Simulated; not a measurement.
The system is VO2.

```
V O
1.0
     5.43648    0.00000    0.00000
     0.00000    4.50496    0.00000
    -2.03680    0.00000    5.03763
V O
4 8
Direct
  0.24917 0.00422 0.24518
  0.75083 0.50422 0.25482
  0.75083 0.99578 0.75482
  0.24917 0.49578 0.74518
  0.40081 0.29863 0.10095
  0.59919 0.79863 0.39905
  0.59919 0.70137 0.89905
  0.40081 0.20137 0.60095
  0.10015 0.79831 0.90094
  0.89985 0.29831 0.59906
  0.89985 0.20169 0.09906
  0.10015 0.70169 0.40094
```

The cell is a database's computed one.

| Item | Value |
| --- | --- |
| Program | unnamed code |
| Task | relaxation of cell and atoms |
| Functional | RPBE |
| Dispersion | D3(BJ) |
| Potentials or basis | built-in PAW |
| Cutoff | 420 eV (not typed: the program's choice for these potentials) |
| k mesh | 5 × 6 × 5 |
| Occupations | fermi-dirac, width 0.05 eV |
| Spin | collinear spin, ferromagnetic start |
| Starting moments | [2.0, 2.0, 2.0, 2.0, 0.0, 0.0, 0.0, 0.0, 0.0, 0.0, 0.0, 0.0] μB |

At the start: volume 10.28 Å³/atom.

**Question.** How do energy, volume and symmetry change on relaxing?

**Answer.** It ends after 13 steps and the volume is 9.29 Å³/atom (-9.7 %); space group Pnnm (No. 58, to 0.05 Å); moment 4.00 μB per cell.

Step by step:
```
step  energy change (eV)  largest force (eV/Å)  volume (Å³)
   1              0.0000                0.2945       123.38
   2             -0.9794                0.4449       116.47
   3             -1.1617                0.0798       111.29
   4             -1.1915                0.0949       112.70
   5             -1.1929                0.0437       112.66
   6             -1.1937                0.0424       112.65
   7             -1.2007                0.0138       112.54
   8             -1.2015                0.0161       112.51
   9             -1.2126                0.0039       111.90
  10             -1.2138                0.0012       111.75
  11             -1.1880                0.0012       111.75
  12             -1.1904                0.0020       111.43
  13             -1.1889                0.0020       111.43
```

Final structure:
```
V O
1.0
     5.35247    0.00000   -0.23893
     0.00000    4.36096    0.00000
    -2.22673    0.00000    4.87317
V O
4 8
Direct
  0.25001 0.99999 0.25005
  0.74999 0.49999 0.24995
  0.74999 0.00001 0.74995
  0.25001 0.50001 0.75005
  0.41081 0.27209 0.08919
  0.58919 0.77209 0.41081
  0.58919 0.72791 0.91081
  0.41081 0.22791 0.58919
  0.08918 0.77212 0.91083
  0.91082 0.27212 0.58917
  0.91082 0.22788 0.08917
  0.08918 0.72788 0.41083
```

Caveat: the plane-wave basis is chosen anew once the cell has moved, so the energies of steps on either side of that aren't comparable; the pressure holds a Pulay correction of +0.8 GPa for the finite cutoff; the PAW data sets come from PBE, with cores solved anew for the run's functional, which leaves a small shift of forces and pressure.

Cost: the RPBE+D3(BJ) cell relaxation behind this (12 atoms in its input) took 6.8 min of wall time on 4 threads of Intel Xeon at 2.5 GHz (Skylake/Cascade Lake), with a peak memory of 1 GiB. The command was `dft run input.yaml --threads 4 --pin off --max-ram 11264MiB --backend cpu --events-out ev --progress --plain --runs-dir out`. The host was shared, and the program was a development build.
